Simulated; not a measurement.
NbN: do energies and stresses tell the same story?

Method: DFT PBE, scalar-relativistic, plane waves, PAW.

Settings: cutoff 420 eV, Γ-centred mesh 18×18×8 on the computed 4-atom cell, Gaussian smearing of 0.10 eV; no spin polarisation.

Relaxed cell: P6_3/mmc, a = 2.983 Å, b = 2.983 Å, c = 5.569 Å, α = 90.00°, β = 90.00°, γ = 120.00°, 4 atoms in the primitive cell. This form isn't the usual stable structure of the compound.

Energies at zero smearing and pressures from the stress tensor, at volumes with shape and atoms relaxed:
```tsv
V (Å³/atom)	E − E(first) (meV/atom)	P (GPa)
9.443	0.00	53.18
9.765	-89.65	36.51
10.087	-148.38	22.33
10.409	-180.79	10.27
10.731	-190.82	0.00
11.053	-181.78	-8.74
11.375	-156.52	-16.18
11.804	-101.75	-24.39
```

Question: Check P = −dE/dV between neighbouring volumes, and get the bulk modulus from the pressures alone.

Answer: With 1 eV/Å³ = 160.2 GPa:
```
middle V (Å³/atom)  −ΔE/ΔV (GPa) mean P (GPa)
             9.604        44.617        44.841
             9.926        29.228        29.420
            10.248        16.133        16.301
            10.570         4.992         5.135
            10.892        -4.502        -4.371
            11.214       -12.571       -12.461
            11.589       -20.445       -20.285
```

The two differ by 0.22 GPa at most. The mean of two end pressures misses the average over a step by about ΔV² P″/12, up to 0.22 GPa here; with that taken off 0.02 GPa remains. Around V = 10.731 Å³/atom, the two neighbours give B = −V ΔP/ΔV = 10.731 × 19.01 / 0.644 = 316.9 GPa, against B0 = 315.2 GPa from the Birch–Murnaghan fit of the energies.

Wall times with 4 atoms in the input, where recorded: PBE fixed-volume relaxation (7 runs), 15 to 18 s each; PBE single point, 49 s; PBE cell relaxation, 62 s. They ran on one thread of Arm Neoverse V2. Launch command: `dft run input.yaml --threads 1 --pin off --max-ram 2560MiB --backend cpu --events-out ev --progress --plain --runs-dir out`. Each time covers all that its run computed. The hosts were shared, so the times are rough. The program was a development build.
